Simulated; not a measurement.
**Does relaxation matter for the field gradients of ZrO2?**

Start: a structure deposited in the COD, atoms as given.

Space group P2_1/c (No. 14); a = 5.1690, b = 5.2320, c = 5.3410 Å, β = 99.25°.

| site | Wyckoff | site symmetry | x | y | z |
| --- | --- | --- | --- | --- | --- |
| Zr | 4e | 1 | 0.2758 | 0.0404 | 0.2089 |
| O5 | 4e | 1 | 0.0690 | 0.3420 | 0.3450 |
| O9 | 4e | 1 | 0.4510 | 0.7580 | 0.4790 |

One atom of each set is listed.

The numbers come from a DFT calculation (PBE, plane waves and PAW (field gradients read without the response of the frozen cores, which leaves them typically 4 to 6 % off), scalar-relativistic, 420 eV cutoff, Γ-centred 5×5×5 k-points, Fermi–Dirac smearing 0.02 eV).

The largest force at the start is 0.66 eV/Å. Relaxing the ions at fixed cell moves them by 0.047 Å at most (atom 5, O) and 0.029 Å rms. End positions:

Zr (0.2761, 0.0427, 0.2100)
O5 (0.0686, 0.3330, 0.3442)
O9 (0.4495, 0.7576, 0.4772)

| site | moved (Å) | first shell before | first shell after | V_zz before (10²¹ V/m²) | η before |
| --- | --- | --- | --- | --- | --- |
| Zr | 0.014 | 7 O at 2.04–2.26 Å | 7 O at 2.05–2.28 Å | 6.29 | 0.45 |
| O5 | 0.047 | 3 Zr at 2.04–2.15 Å | 3 Zr at 2.05–2.17 Å | 1.08 | 0.65 |
| O9 | 0.011 | 4 Zr at 2.16–2.26 Å | 4 Zr at 2.16–2.28 Å | 1.23 | 0.73 |

Question: How do the gradients change?

Answer: 

```json
{"site": "Zr", "V_zz after": "5.46", "η after": "0.07", "change of V_zz": "-0.83"}
{"site": "O5", "V_zz after": "1.15", "η after": "0.75", "change of V_zz": "+0.07"}
{"site": "O9", "V_zz after": "1.13", "η after": "0.77", "change of V_zz": "-0.10"}
```

The largest change of V_zz is on Zr, from 6.29 to 5.46. In per cent, |V_zz| changes by -13 on Zr, -8 to +6 on O (all sites that start above 0.5). Where |V_zz| stays above 0.1, η moves most on Zr, from 0.45 to 0.07.

Without spin–orbit coupling (the program notes it for Zr) the gradients can shift by some per cent, and by up to a factor of two, as the program warns.

Cost: of two timed runs behind this (inputs of 12 atoms), the shorter took 12 s of wall time and the longer 40 s, on one thread of Intel Xeon 6975P-C (Granite Rapids). Launch command: `dft run input.yaml --threads 1 --pin off --max-ram 3072MiB --backend cpu --events-out ev --progress --plain --runs-dir out`. The hosts were shared with other jobs. The program was a development build.
